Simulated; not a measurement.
## PH6NO2, one structure, two calculations

Cell: a COD entry, ions relaxed with PBE at fixed cell.

```cif
data_PH6NO2
_symmetry_space_group_name_H-M 'Cmme'
_symmetry_Int_Tables_number 67
_cell_length_a 7.4818
_cell_length_b 11.5363
_cell_length_c 3.9416
_cell_angle_alpha 90.000
_cell_angle_beta 90.000
_cell_angle_gamma 90.000
loop_
_atom_site_label
_atom_site_type_symbol
_atom_site_symmetry_multiplicity
_atom_site_Wyckoff_symbol
_atom_site_fract_x
_atom_site_fract_y
_atom_site_fract_z
H1 H 8 n 0.6487 0.7500 0.2693
H5 H 16 o 0.3319 0.9476 0.6510
P P 4 g 0.5000 0.7500 0.0450
N N 4 b 0.2500 0.0000 0.5000
O O 8 m 0.5000 0.8641 0.8504
```

One atom of each set is listed; the run and its k-mesh use a cell of 20 atoms with edges of 6.88, 6.88, 3.94 Å.

First run. Level of theory: DFT, PBE, plane waves and PAW, scalar-relativistic, 420 eV cutoff, Γ-centred 6×6×8 k-points, Fermi–Dirac smearing 0.05 eV.

| site | V_zz (10²¹ V/m²) | η |
| --- | --- | --- |
| H1 | 1.59 | 0.00 |
| H5 | 2.45 | 0.02 |
| P | 0.69 | 0.51 |
| N | 0.028 | 0.39 |
| O | 7.97 | 0.02 |

Second run. The same atoms and settings, except that the functional is r2SCAN and the cutoff is 500 eV.

Task: What does the second run give?

Result: 

```csv
site,V_zz,η,change of V_zz
H1,1.57,0.00,-0.02
H5,2.36,0.01,-0.09
P,0.69,0.23,0.00
N,0.027,0.27,0.00
O,8.12,0.02,+0.15
```

The largest change of V_zz is on O, from 7.97 to 8.12. In per cent, |V_zz| changes by -3 to -2 on H, +1 on P, +2 on O (all sites that start above 0.5). On P V_xx and V_yy change places (or their axes turn by over 50°), so the two values of η hide a larger change.

The lattice is static: at room temperature ammonium may turn and average the couplings of its hydrogen. The entry's hydrogen positions were far off; the other atoms hardly move on relaxation.
For the second run: The largest force is 0.7 eV/Å, so the atoms aren't at the calculated equilibrium and relaxing them would move these values.

Of two timed runs behind this (inputs of 20 atoms), the shorter took 75 s of wall time and the longer 2.3 min, on one thread of Intel Xeon Platinum 8488C (Sapphire Rapids). Launch command: `dft run input.yaml --threads 1 --pin off --max-ram 2560MiB --backend cpu --events-out ev --progress --plain --runs-dir out`. The hosts were shared, so the times are rough. The program was a development build.
